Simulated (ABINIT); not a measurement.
Crystal: CaSi2.

```
CELL_PARAMETERS angstrom
1.91913 1.10801 5.27851
-1.91913 1.10801 5.27851
0.00000 -2.21602 5.27851
ATOMIC_POSITIONS crystal
Ca 0.00000 0.00000 0.00000
Si 0.19684 0.19684 0.19684
Si 0.80316 0.80316 0.80316
```

The cell is a database's computed one.

Base run:

* Program: ABINIT 10.8.3 (patched build)
* Functional: rPW86PBE
* Potentials or basis: JTH PAW PBE v2.0
* Cutoff: 517 eV
* k mesh: 8 × 8 × 8
* Occupations: fermi-dirac, width 0.05 eV
* Spin: no spin polarisation

Its results: band gap on the k mesh none (metal or under the smearing width); pressure 1.7 GPa; largest force 0.168 eV/Å.

Problem. The run is repeated on the same cell with these changes: functional from rPW86PBE to SOGGA. What comes out?

Solution. Band gap on the k mesh none (metal or under the smearing width); pressure -2.1 GPa; largest force 0.045 eV/Å.

Caveats: the PAW data sets were made with another functional, which shifts forces and pressure a little.

Wall time of the runs with 3 atoms in the input: SOGGA band structure, 3.2 min; rPW86PBE band structure, 4 min. They ran on one thread of Arm Neoverse V2. Launch command: `abinit run.abi > log 2>&1`. Each time covers all that its run computed. The hosts were shared with other jobs.
